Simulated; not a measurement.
# NiO2: band structure with PBEsol

The system is NiO2.

```
Ni O
1.0
     2.79878    0.00000    0.00000
    -1.39939    2.42382    0.00000
     0.00000    0.00000    4.61827
Ni O
1 2
Cartesian
  0.0000 0.0000 2.3091
  0.0000 1.6159 1.3576
  1.3994 0.8079 3.2607
```

The cell comes from a database or a generator and needn't be the stable form of this composition.

```json
{
 "Program": "unnamed code",
 "Task": "band structure",
 "Functional": "PBEsol",
 "Potentials or basis": "all-electron LAPW, scalar-relativistic",
 "Cutoff": "440 eV (chosen from the basis error)",
 "Basis error allowed": "0.002 eV/atom",
 "k mesh": "11 × 11 × 6",
 "Occupations": "fermi-dirac, width 0.05 eV",
 "Spin": "collinear spin, ferromagnetic start",
 "Starting moments": "[1.0, 0.0, 0.0] μB"
}
```

```json
{
 "Pressure": "-4.6 GPa",
 "Largest force": "0.477 eV/Å",
 "Band gap on the k mesh": "0.90 eV, indirect (least direct gap 1.16 eV)",
 "Band gap along the path": "1.07 eV, indirect (least direct gap 1.36 eV)",
 "Net moment": "0.00 μB per cell",
 "Absolute moment": "0.00 μB per cell"
}
```

Forces in eV/Å, atoms in the order of the input:
```
Ni   0.000  0.000  0.000
O    0.000  0.000  0.477
O    0.000  0.000 -0.477
```

Stress tensor (GPa, compression positive):
```
-4.77  0.00  0.00
 0.00 -4.77  0.00
 0.00  0.00 -4.16
```

Levels at the corners of the path, in eV from the valence-band top:
Spin up:
```csv
point,band 15,band 16,band 17,band 18,band 19,band 20
Γ,-1.08,-0.76,-0.41,2.20,2.20,7.56
M,-1.69,-1.64,-0.99,1.58,2.15,12.32
K,-1.78,-0.71,-0.71,1.32,1.32,13.87
Γ,-1.08,-0.76,-0.41,2.20,2.20,7.56
A,-1.12,-1.12,-0.10,2.24,2.24,9.67
L,-1.67,-1.60,-1.07,1.59,2.06,11.61
H,-1.77,-0.81,-0.81,1.61,1.61,13.52
A,-1.12,-1.12,-0.10,2.24,2.24,9.67
```
Spin down:
```tsv
point	band 15	band 16	band 17	band 18	band 19	band 20
Γ	-1.08	-0.76	-0.41	2.20	2.20	7.56
M	-1.69	-1.64	-0.99	1.58	2.15	12.32
K	-1.78	-0.71	-0.71	1.32	1.32	13.87
Γ	-1.08	-0.76	-0.41	2.20	2.20	7.56
A	-1.12	-1.12	-0.10	2.24	2.24	9.67
L	-1.67	-1.60	-1.07	1.59	2.06	11.61
H	-1.77	-0.81	-0.81	1.61	1.61	13.52
A	-1.12	-1.12	-0.10	2.24	2.24	9.67
```

Run time: 23 s on 4 threads of Arm Neoverse V2, with other jobs on the host, peak memory 0.68 GiB.

Caveat: the starting moments weren't kept. Expect the measured gap to be larger: semilocal functionals such as PBEsol lack the derivative discontinuity.
